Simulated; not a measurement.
# Sn2Ir (Fm-3m): relaxation of cell and atoms with RPBE

Aim: the relaxation of cell and atoms of Sn2Ir with RPBE.

All numbers are computed with an electronic-structure code; they aren't measurements. Logs are shortened: lines on timing, memory, paths and dates and some standing lists are left out, and cuts for length are marked.

### Step 1. Starting point

It takes space group Fm-3m (No. 225, cubic). The conventional cell has a = 6.338 Å, b = 6.338 Å, c = 6.338 Å, α = 90.00°, β = 90.00°, γ = 90.00°. Ir (site symmetry m-3m) is surrounded by 8 Sn at 2.74 Å. Sn (site symmetry -43m) is surrounded by 4 Ir at 2.74 Å.

### Step 2. Relaxation of cell and atoms, RPBE

Input file input.yaml:

```yaml
crystal:
  lattice:
    - [0.0, 3.169, 3.169]
    - [3.169, 0.0, 3.169]
    - [3.169, 3.169, 0.0]
  atoms:
    - { symbol: Ir, position: [0.0, 0.0, 0.0] }
    - { symbol: Sn, position: [0.75, 0.75, 0.75] }
    - { symbol: Sn, position: [0.25, 0.25, 0.25] }
hamiltonian:
  xc: rpbe
  pseudopotentials: { kind: paw }
kpoints:
  mp_grid: { grid: [7, 7, 7] }
scf:
  occupations: { method: fermi_dirac, width: 0.05 }
output:
  forces: true
  stress: true
  eigenvalues: true
relax:
  f_tol: 0.01
  max_steps: 40
  cell: { stress_tol: 0.05 }
```

Potentials or basis: built-in PAW.

Launch:

```console
> dft run input.yaml --threads 2 --pin off --max-ram 5632MiB --backend cpu --events-out ev --progress --plain --runs-dir out
```

Log:

```text
Warning: RAYON_NUM_THREADS=2 ignored (pool sized by the plan → 2); use --threads N
Engine: dft, aarch64-unknown-linux-gnu
Pseudopotentials: kind: paw
Pseudopotential: Ir, paw, valence charge 17, recommended cutoff 420 eV (normal), Ir.paw
Pseudopotential: Sn, paw, valence charge 14, recommended cutoff 420 eV (normal), Sn.paw
Functional definition: RPBE
  parameter kappa = 0.804
  parameter beta = 0.06672455060314922
  exchange = rpbe_x(kappa = kappa, mu = beta*pi^2/3)
  correlation = pbe_c(beta = beta)
Crystal: 3 atoms, lattice volume = 63.650 Å³
Basis set: ecut = 420 eV, 1243 PW (Γ), exchange–correlation on 60×60×60 points (8 copies of the dense FFT grid, shifted against one another)
Bands: 27, of which v1, the nominal top of the filled ones, is band 23 counted from 1 (22 counted from 0)
Symmetry: 48 space group operations
Space group: Fm-3m (ITA 225), of the structure as read, at distance tolerance 4.0e-5 Å
k-points: 20 of 343
Non-local potential: Ir, projectors of the file, l = 0: 3, l = 1: 2, l = 2: 2, l = 3: 1
Non-local potential: Sn, projectors of the file, l = 0: 2, l = 1: 2, l = 2: 2, l = 3: 2
PAW form: soft (Blöchl's): semilocal exchange-correlation on the pseudo side does not see the compensation charge
PAW frozen core: Ir, regenerated for the run's functional, and the local potential with it (the file was generated under x = pbe(κ = 0.804, μ = 0.2195149727645171), c = pbe(β = 0.06672455060314922))
PAW frozen core: Sn, regenerated for the run's functional, and the local potential with it (the file was generated under x = pbe(κ = 0.804, μ = 0.2195149727645171), c = pbe(β = 0.06672455060314922))
PAW one-centre angular grid: Ir, 590 points (default); XC on 64 Gauss nodes
PAW one-centre angular grid: Sn, 590 points (default); XC on 64 Gauss nodes
Initial density: superposition of atomic densities (neutral atoms: chi_scale 0, normalization atom), corrected by the library's trained network
Initial wavefunctions: pseudopotential atomic-orbital guess
Functional: x = rpbe, c = pbe(β = 0.06672455060314922)
SCF iter   1: F=—  HF=-24015.008755 eV  |F-HF|=—  |Δ(HF+E_count)|=         —  Δρ=4.53e-3  dr2=1.79e-2  ethr=1.77e-3  ⟨swp⟩=6.3  Hψ=2333  notcnv=0
preconditioner: auto → none  [insulator: Δε(μ)=0.188 eV  Ē_g=17.112 eV  σ=0.050 eV  W_gap=0.69  n_scr=14 (ndim 8)  ℏωp=28.3 eV  f_vac=0.036  D(μ)=0.69/eV (n_scr^D=0)  ε∞_Penn≈3.7]
SCF iter   2: F=—  HF=-24015.011319 eV  |F-HF|=—  |Δ(HF+E_count)|=   2.56e-3  Δρ=5.26e-3  dr2=3.18e-2  ethr=3.97e-5  ⟨swp⟩=2.1  Hψ=1090  notcnv=0  defer=4
SCF iter   3: F=—  HF=-24015.005552 eV  |F-HF|=—  |Δ(HF+E_count)|=   5.77e-3  Δρ=8.09e-4  dr2=3.38e-4  ethr=3.97e-5  ⟨swp⟩=2.0  Hψ=758  notcnv=0  defer=4
SCF iter   4: F=—  HF=-24015.005641 eV  |F-HF|=—  |Δ(HF+E_count)|=   8.97e-5  Δρ=2.47e-4  dr2=1.31e-5  ethr=7.51e-7  ⟨swp⟩=2.0  Hψ=700  notcnv=0  defer=4
SCF iter   5: F=—  HF=-24015.005676 eV  |F-HF|=—  |Δ(HF+E_count)|=   3.43e-5  Δρ=3.00e-5  dr2=2.31e-7  ethr=2.92e-8  ⟨swp⟩=2.6  Hψ=938  notcnv=0  defer=4
SCF iter   6: F=-24015.005677 eV  HF=-24015.005677 eV  |F-HF|=1.69e-8  |Δ(HF+E_count)|=   1.38e-6  Δρ=1.02e-5  dr2=4.52e-8  ethr=2.22e-10  ⟨swp⟩=7.0  Hψ=2533  notcnv=0
SCF 1 converged in 6 iterations: F = -24015.005677 eV  dr2 = 4.52e-8
relax step   1: F+E_penalty+E_count = -24015.00567710 eV  Δ(F+E_penalty+E_count) = +0.000e0 eV  max|allowed force component| = 1.542e-17 eV/Å  Δτ_max = 0.0000 Å  P = +7.654 GPa  Ω = 63.650 Å³  (6 SCF iters, dr2 threshold 1.00e-7 eV, accepted)
Crystal: 3 atoms, lattice volume = 73.661 Å³
Basis set: ecut = 420 eV, 1459 PW (Γ), exchange–correlation on 60×60×60 points (8 copies of the dense FFT grid, shifted against one another)
Initial density: handed on by an earlier stage of this run
Initial wavefunctions: those handed on with the density
iter 1 solved again at ethr=9.25e-5 eV; its pass at ethr=3.10e-3 eV (dr2=4.16e-2 eV) is discarded
SCF iter   1: F=—  HF=-24014.965094 eV  |F-HF|=—  |Δ(HF+E_count)|=         —  Δρ=6.78e-3  dr2=4.25e-2  ethr=9.25e-5  ⟨swp⟩=1.1  Hψ=3345  notcnv=0
preconditioner: auto → LDOS  [metal: Δε(μ)=0.111 eV  Ē_g=16.368 eV  σ=0.050 eV  W_gap=0.41  n_scr=14 (ndim 8)  ℏωp=26.3 eV  f_vac=0.061  D(μ)=1.43/eV (n_scr^D=8)  β→1.0]
SCF iter   2: F=—  HF=-24014.963347 eV  |F-HF|=—  |Δ(HF+E_count)|=   1.75e-3  Δρ=1.52e-3  dr2=1.31e-3  ethr=9.25e-5  ⟨swp⟩=2.0  Hψ=800  notcnv=0
SCF iter   3: F=—  HF=-24014.964031 eV  |F-HF|=—  |Δ(HF+E_count)|=   6.85e-4  Δρ=4.82e-4  dr2=3.08e-4  ethr=2.91e-6  ⟨swp⟩=2.0  Hψ=704  notcnv=0
SCF iter   4: F=—  HF=-24014.964052 eV  |F-HF|=—  |Δ(HF+E_count)|=   2.08e-5  Δρ=3.07e-4  dr2=1.03e-4  ethr=6.86e-7  ⟨swp⟩=2.0  Hψ=695  notcnv=0
SCF iter   5: F=—  HF=-24014.964034 eV  |F-HF|=—  |Δ(HF+E_count)|=   1.79e-5  Δρ=5.72e-5  dr2=3.86e-6  ethr=2.28e-7  ⟨swp⟩=2.0  Hψ=616  notcnv=0
SCF iter   6: F=-24014.964034 eV  HF=-24014.964034 eV  |F-HF|=8.76e-8  |Δ(HF+E_count)|=   2.27e-7  Δρ=1.02e-5  dr2=1.16e-7  ethr=6.67e-10  ⟨swp⟩=3.9  Hψ=2121  notcnv=0
[... 28 lines left out ...]
Initial wavefunctions: pseudopotential atomic-orbital guess (no wavefunctions were taken with the density)
iter 1 solved again at ethr=2.03e-8 eV; its pass at ethr=3.10e-3 eV (dr2=9.13e-6 eV) is discarded
SCF iter   1: F=—  HF=-24015.098056 eV  |F-HF|=—  |Δ(HF+E_count)|=         —  Δρ=2.66e-4  dr2=2.43e-6  ethr=2.03e-8  ⟨swp⟩=4.0  Hψ=3956  notcnv=0
preconditioner: auto → LDOS  [metal: Δε(μ)=0.045 eV  Ē_g=16.746 eV  σ=0.050 eV  W_gap=0.21  n_scr=14 (ndim 8)  ℏωp=27.4 eV  f_vac=0.043  D(μ)=1.63/eV (n_scr^D=14)  β→1.0]
SCF iter   2: F=—  HF=-24015.098701 eV  |F-HF|=—  |Δ(HF+E_count)|=   6.45e-4  Δρ=3.21e-5  dr2=4.15e-7  ethr=5.39e-9  ⟨swp⟩=2.0  Hψ=989  notcnv=0
SCF iter   3: F=—  HF=-24015.098700 eV  |F-HF|=—  |Δ(HF+E_count)|=   3.45e-7  Δρ=9.28e-6  dr2=4.45e-8  ethr=9.21e-10  ⟨swp⟩=2.0  Hψ=907  notcnv=0
SCF iter   4: F=—  HF=-24015.098700 eV  |F-HF|=—  |Δ(HF+E_count)|=   1.59e-7  Δρ=1.36e-6  dr2=1.14e-9  ethr=9.90e-11  ⟨swp⟩=2.0  Hψ=901  notcnv=0
SCF iter   5: F=—  HF=-24015.098700 eV  |F-HF|=—  |Δ(HF+E_count)|=   7.41e-9  Δρ=2.88e-7  dr2=8.27e-11  ethr=2.53e-12  ⟨swp⟩=2.1  Hψ=912  notcnv=0
SCF iter   6: F=-24015.098700 eV  HF=-24015.098700 eV  |F-HF|=2.55e-11  |Δ(HF+E_count)|=  1.71e-10  Δρ=1.50e-7  dr2=1.95e-11  ethr=1.00e-12  ⟨swp⟩=6.5  Hψ=2524  notcnv=0
SCF 5 converged in 6 iterations: F = -24015.098700 eV  dr2 = 1.95e-11
relax step   5: F+E_penalty+E_count = -24015.09870033 eV  Δ(F+E_penalty+E_count) = -2.284e-3 eV  max|allowed force component| = 9.714e-17 eV/Å  Δτ_max = 0.0000 Å  P = -0.066 GPa  Ω = 67.913 Å³  stress off target by 6.65e-2 GPa  SCF on the basis re-selected at this cell (its energy is not comparable with the rows above)  (6 SCF iters)
basis re-selected at this cell: Δ(F+E_penalty+E_count) = -2.284e-3 eV, ΔP = -0.019 GPa vs the last step (what re-selecting the basis moved, of the pressure what is left beyond the Pulay correction that the steps carried, after the strain that the cell walked since its last selection, with what the two solves' SCF thresholds leave and, on support functions, any second-order correction that the steps lacked; it is no measure of the basis error at this ecutwfc). The dense FFT grid was sized anew with the basis: this SCF ran on 32×32×32 points, the steps before it on 30×30×30, so part of this shift can come from that change (see relax.cell in the input reference). This SCF's stress stands 6.65e-2 GPa from its target on what of the cell is left free (relax.cell.stress_tol is 5.00e-2 GPa) and its largest allowed force component is 9.71e-17 eV/Å (relax.f_tol is 1.00e-2 eV/Å): not within both, so this SCF does not close the relaxation
Crystal: 3 atoms, lattice volume = 67.869 Å³
iter 1 solved again at ethr=2.08e-9 eV; its pass at ethr=3.10e-3 eV (dr2=9.36e-7 eV) is discarded
SCF iter   1: F=—  HF=-24015.098734 eV  |F-HF|=—  |Δ(HF+E_count)|=         —  Δρ=3.33e-5  dr2=7.94e-7  ethr=2.08e-9  ⟨swp⟩=3.0  Hψ=2753  notcnv=0
preconditioner: auto → LDOS  [metal: Δε(μ)=0.042 eV  Ē_g=16.750 eV  σ=0.050 eV  W_gap=0.20  n_scr=14 (ndim 8)  ℏωp=27.4 eV  f_vac=0.043  D(μ)=1.62/eV (n_scr^D=14)  β→1.0]
SCF iter   2: F=—  HF=-24015.098732 eV  |F-HF|=—  |Δ(HF+E_count)|=   1.19e-6  Δρ=7.41e-6  dr2=2.87e-8  ethr=1.76e-9  ⟨swp⟩=2.0  Hψ=697  notcnv=0
SCF iter   3: F=—  HF=-24015.098732 eV  |F-HF|=—  |Δ(HF+E_count)|=   1.83e-8  Δρ=4.53e-6  dr2=1.62e-8  ethr=2.45e-11  ⟨swp⟩=5.8  Hψ=2170  notcnv=0
SCF iter   4: F=-24015.098732 eV  HF=-24015.098732 eV  |F-HF|=2.84e-10  |Δ(HF+E_count)|=   3.69e-9  Δρ=6.13e-7  dr2=1.33e-10  ethr=2.45e-11  ⟨swp⟩=4.5  Hψ=1679  notcnv=0
SCF 6 converged in 4 iterations: F = -24015.098732 eV  dr2 = 1.33e-10
relax step   6: F+E_penalty+E_count = -24015.09873240 eV  Δ(F+E_penalty+E_count) = -3.208e-5 eV  max|allowed force component| = 1.095e-16 eV/Å  Δτ_max = 0.0000 Å  P = -0.003 GPa  Ω = 67.869 Å³  energy of the carried Pulay correction = +2.244e-5 eV  (4 SCF iters, dr2 threshold 1.10e-8 eV, accepted)
iter 1 solved again at ethr=1.53e-8 eV; its pass at ethr=3.10e-3 eV (dr2=6.88e-6 eV) is discarded
SCF iter   1: F=—  HF=-24015.098699 eV  |F-HF|=—  |Δ(HF+E_count)|=         —  Δρ=2.32e-6  dr2=6.99e-10  ethr=1.53e-8  ⟨swp⟩=4.0  Hψ=4023  notcnv=0
SCF iter   2: F=—  HF=-24015.098694 eV  |F-HF|=—  |Δ(HF+E_count)|=   4.22e-6  Δρ=6.75e-7  dr2=1.98e-10  ethr=1.55e-12  ⟨swp⟩=3.6  Hψ=1252  notcnv=0
SCF iter   3: F=-24015.098694 eV  HF=-24015.098694 eV  |F-HF|=7.28e-12  |Δ(HF+E_count)|=  7.64e-11  Δρ=1.49e-7  dr2=1.47e-11  ethr=1.00e-12  ⟨swp⟩=6.3  Hψ=3049  notcnv=0
SCF 7 converged in 3 iterations: F = -24015.098694 eV  dr2 = 1.47e-11
relax step   7: F+E_penalty+E_count = -24015.09869449 eV  Δ(F+E_penalty+E_count) = +3.791e-5 eV  max|allowed force component| = 1.018e-16 eV/Å  Δτ_max = 0.0000 Å  P = -0.002 GPa  Ω = 67.869 Å³  stress off target by 2.30e-3 GPa  SCF on the basis re-selected at this cell (its energy is not comparable with the rows above)  (3 SCF iters)
basis re-selected at this cell: Δ(F+E_penalty+E_count) = +3.791e-5 eV, ΔP = +0.000 GPa vs the last step (what re-selecting the basis moved, of the pressure what is left beyond the Pulay correction that the steps carried, after the strain that the cell walked since its last selection, with what the two solves' SCF thresholds leave and, on support functions, any second-order correction that the steps lacked; it is no measure of the basis error at this ecutwfc). This SCF's stress stands 2.30e-3 GPa from its target on what of the cell is left free (relax.cell.stress_tol is 5.00e-2 GPa) and its largest allowed force component is 1.02e-16 eV/Å (relax.f_tol is 1.00e-2 eV/Å): within both
SCF converged after 3 iterations
Free energy (F): -24015.098694 eV
Harris-Foulkes:  -24015.098694 eV  (|F-HF|=7.28e-12)
Internal energy: -24015.085840 eV  (E = F + TS)
E sigma→0 (E₀):  -24015.092267 eV
Entropy (-TS):   -0.012854 eV (-4.285 meV/atom)
Fermi energy:    13.667282 eV
--- Per-component energies (eV) ---
  E_band       = -345.859313
  E_kinetic    = 997.858485
  E_local      = -3409.902955  (includes V_loc(G=0)·N_el)
  E_nonlocal   = 8.090334
  E_hartree    = 1749.576393
  E_xc         = -1033.087634
  E_vxc        = -489.348189  (∫ρ·V_xc dr)
  E_paw        = -17531.978275  (= ΣΔE_a)
  E_vpaw       = -951.709565  (= ΣTr[D̂ρ^β])
  E_aug_tail   = 0.000054  (compensation charges beyond the density's cutoff)
  E_ewald      = -4795.663275
  E_core_change = 0.021033  (= ΣΔE_core)
  E_smearing   = -0.012854  (= −TS)
  E_closure    = 0.000000  (closes the sum)
  Σ components = -24015.098694   (vs F -24015.098694, Δ=0.00e0)
--- Forces (eV/Å), atoms counted from 1 ---
  atom   1  Ir    -0.00000000     0.00000000     0.00000000
  atom   2  Sn     0.00000000    -0.00000000    -0.00000000
  atom   3  Sn     0.00000000     0.00000000     0.00000000
  max |Σ_I F_I| component: 4.63e-17 eV/Å
--- Stress (GPa, compression-positive) ---
       -0.002305       0.000000       0.000000
        0.000000      -0.002305       0.000000
        0.000000       0.000000      -0.002305
  P = ⅓ Tr σ = -0.0023 GPa (-0.023 kbar)
--- Band table (eV; the first three rows and the last of 20) ---
  k-point 0: bands = ["-77.6683", "-34.6128", "-34.6128", "-34.6128", "-7.7915", "-7.7915", "-7.6957", "-7.6957", "-7.6957", "-7.5670", "-7.5670", "-7.5670", "-7.4577", "-7.4577", "2.7058", "9.6694", "9.6694", "9.6694", "11.3092", "11.7594", "11.7594", "17.1650", "17.1650", "17.1650", "17.4261", "17.4261", "17.4261"]
  k-point 1: bands = ["-77.6683", "-34.6130", "-34.6128", "-34.6128", "-7.7752", "-7.7752", "-7.6934", "-7.6891", "-7.6891", "-7.5730", "-7.5730", "-7.5711", "-7.4747", "-7.4747", "2.9435", "8.7577", "9.7862", "9.7862", "11.6819", "11.6819", "12.3166", "14.7767", "16.1025", "16.1025", "17.3763", "17.7288", "17.7288"]
  k-point 2: bands = ["-77.6683", "-34.6134", "-34.6129", "-34.6129", "-7.7296", "-7.7296", "-7.6817", "-7.6707", "-7.6707", "-7.5899", "-7.5899", "-7.5872", "-7.5220", "-7.5220", "3.6301", "7.4724", "10.0477", "10.0477", "11.6104", "11.6104", "12.3150", "14.0478", "14.8488", "14.8488", "16.5982", "17.7131", "17.7131"]
  k-point 19: bands = ["-77.6683", "-34.6135", "-34.6134", "-34.6130", "-7.7167", "-7.7071", "-7.6847", "-7.6607", "-7.6300", "-7.6243", "-7.6042", "-7.5865", "-7.5499", "-7.5327", "6.1488", "6.2093", "8.5156", "9.4980", "11.2271", "11.2416", "11.7127", "12.0494", "12.9938", "16.1684", "17.4827", "18.8863", "20.1614"]
--- Relaxed structure (5 steps of the walk, 4 accepted, 2 SCFs on fresh bases) ---
  F+E_penalty+E_count = -24015.09869449 eV   max|allowed force component| = 1.018e-16 eV/Å   (the final SCF, on the basis selected at the relaxed cell)
  cell:  # Å, volume = 67.8688 Å³
    - [1.9824181698903664e-34, 3.2375274744380724, 3.2375274744380724]
    - [3.2375274744380724, 2.03814882481631e-34, 3.2375274744380724]
    - [3.2375274744380724, 3.2375274744380724, -5.5730631609795545e-36]
  atoms:
    - { symbol: Ir, position: [4.2467984260274355e-35, -2.9279169272611515e-35, -1.4613207006330434e-35] }
    - { symbol: Sn, position: [0.75, 0.75, 0.75] }
    - { symbol: Sn, position: [0.25, 0.25, 0.25] }
```

Wall time 9.2 s (2 threads of Arm Neoverse V1, shared host); peak memory 0.37 GiB.

What came out:

```yaml
Free_energy: -24015.0987 eV
Relaxed_volume: 22.62 Å³/atom
Relaxed_cell: a = 4.579 Å, b = 4.579 Å, c = 4.579 Å, α = 60.00°, β = 60.00°, γ = 60.00°
Space_group_after_relaxing_to_0.05_Å: Fm-3m (No. 225)
Energy_gained_by_relaxing: 31.0 meV/atom
Ionic_steps: 6
Pressure_after_relaxing: 0.0 GPa
Band_gap_on_the_k_mesh: none (metal or under the smearing width)
```

Step by step:
| step | energy change (eV) | largest force (eV/Å) | volume (Å³) |
| --- | --- | --- | --- |
| 1 | 0.0000 | 0.0000 | 63.65 |
| 2 | -0.0897 | 0.0000 | 68.30 |
| 3 | -0.0907 | 0.0000 | 67.91 |
| 4 | -0.0930 | 0.0000 | 67.91 |
| 5 | -0.0931 | 0.0000 | 67.87 |
| 6 | -0.0930 | 0.0000 | 67.87 |

Final structure:
```
CELL_PARAMETERS angstrom
0.00000 3.23753 3.23753
3.23753 0.00000 3.23753
3.23753 3.23753 0.00000
ATOMIC_POSITIONS crystal
Ir 0.00000 0.00000 0.00000
Sn 0.75000 0.75000 0.75000
Sn 0.25000 0.25000 0.25000
```

Caveat: the plane-wave basis is chosen anew once the cell has moved, so the energies of steps on either side of that aren't comparable; the PAW data sets come from PBE, with cores solved anew for the run's functional, which leaves a small shift of forces and pressure.
